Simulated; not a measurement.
Sr3SnO:

```
Sn Sr O
1.0
     5.12000    0.00000    0.00000
     0.00000    5.12000    0.00000
     0.00000    0.00000    5.12000
Sn Sr O
1 3 1
Direct
  0.00000 0.00000 0.00000
  0.50000 0.50000 0.00000
  0.50000 0.00000 0.50000
  0.00000 0.50000 0.50000
  0.50000 0.50000 0.50000
```

- Program: an electronic-structure code
- Task: relaxation of cell and atoms
- Functional: PBEsol
- Dispersion: D3(BJ)
- Potentials or basis: built-in PAW
- Cutoff: 420 eV (not typed: the program's choice for these potentials)
- k mesh: 5 × 5 × 5
- Occupations: fermi-dirac, width 0.05 eV
- Spin: no spin polarisation

At the start: volume 26.84 Å³/atom.

Problem. How do energy, volume and symmetry change on relaxing?

Solution. It ends after 7 steps and the volume is 25.32 Å³/atom (-5.7 %); space group Pm-3m (No. 221, to 0.05 Å).

The path:
```
step  energy change (eV)  largest force (eV/Å)  volume (Å³)
   1              0.0000                0.0000       134.22
   2             -0.0504                0.0000       122.42
   3             -0.0731                0.0000       127.12
   4             -0.0736                0.0000       126.73
   5             -0.0697                0.0000       126.73
   6             -0.0698                0.0000       126.59
   7             -0.0697                0.0000       126.59
```

Final structure:
```
CELL_PARAMETERS angstrom
5.02108 0.00000 0.00000
0.00000 5.02108 0.00000
0.00000 0.00000 5.02108
ATOMIC_POSITIONS crystal
Sn 0.00000 0.00000 0.00000
Sr 0.50000 0.50000 0.00000
Sr 0.50000 0.00000 0.50000
Sr 0.00000 0.50000 0.50000
O 0.50000 0.50000 0.50000
```

Caveat: the plane-wave basis is chosen anew once the cell has moved, so the energies of steps on either side of that aren't comparable; pairwise dispersion overbinds metals, which lowers pressure and volume; the PAW data sets come from PBE, with cores solved anew for the run's functional, which leaves a small shift of forces and pressure.

The PBEsol+D3(BJ) cell relaxation behind this (5 atoms in its input) took 21 s on 2 threads of Intel Xeon at 2.5 GHz (Skylake/Cascade Lake), with a peak memory of 0.43 GiB. Launch command: `dft run input.yaml --threads 2 --pin off --max-ram 5632MiB --backend cpu --events-out ev --progress --plain --runs-dir out`. The host was shared, so the time is rough. The program was a development build.
